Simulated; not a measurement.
(211) slab cut from the bulk of ScAl, Pm-3m (No. 221); the slab's formula is ScAl:

```yaml
crystal:
  lattice:
    - [4.77877, 0.00000, 0.00000]
    - [0.00000, 5.85277, 0.00000]
    - [0.00000, 0.00000, 24.65658]
  atoms:
    - { symbol: Sc, position: [0.50000, 0.16667, 0.30418] }
    - { symbol: Al, position: [0.50000, 0.66667, 0.30418] }
    - { symbol: Sc, position: [0.00000, 0.83333, 0.36013] }
    - { symbol: Al, position: [0.00000, 0.33333, 0.36013] }
    - { symbol: Sc, position: [0.50000, 0.50000, 0.41608] }
    - { symbol: Al, position: [0.50000, 0.00000, 0.41608] }
    - { symbol: Sc, position: [0.00000, 0.16667, 0.47203] }
    - { symbol: Al, position: [0.00000, 0.66667, 0.47203] }
    - { symbol: Sc, position: [0.50000, 0.83333, 0.52797] }
    - { symbol: Al, position: [0.50000, 0.33333, 0.52797] }
    - { symbol: Sc, position: [0.00000, 0.50000, 0.58392] }
    - { symbol: Al, position: [0.00000, 0.00000, 0.58392] }
    - { symbol: Sc, position: [0.50000, 0.16667, 0.63987] }
    - { symbol: Al, position: [0.50000, 0.66667, 0.63987] }
    - { symbol: Sc, position: [0.00000, 0.83333, 0.69582] }
    - { symbol: Al, position: [0.00000, 0.33333, 0.69582] }
```

Theory: DFT PBE, scalar-relativistic, plane waves, PAW. Plane waves to 420 eV, a k mesh through Γ of 7×6×1 on the computed 16-atom cell and Gaussian smearing (0.10 eV); no spin polarisation. The cell repeats along c with a dipole correction in the vacuum.

Q: What forces act on the atoms?

A:
```
atom Fx (eV/Å) Fy (eV/Å) Fz (eV/Å)
 Sc1      0.000      0.049      0.284
 Al2      0.000     -0.065      0.335
 Sc3      0.000      0.206     -0.277
 Al4      0.000     -0.006     -0.566
 Sc5      0.000     -0.187      0.086
 Al6      0.000      0.031     -0.109
 Sc7      0.000     -0.082      0.169
 Al8      0.000      0.029      0.087
 Sc9      0.000      0.082     -0.169
Al10      0.000     -0.029     -0.087
Sc11      0.000      0.187     -0.086
Al12      0.000     -0.031      0.109
Sc13      0.000     -0.206      0.277
Al14      0.000      0.006      0.566
Sc15      0.000     -0.049     -0.284
Al16      0.000      0.065     -0.335
```

Cost: 1 run of about 3.3 core-minutes, on Intel Xeon Processor @ 2.50GHz (Skylake/Cascade Lake) (shared hosts).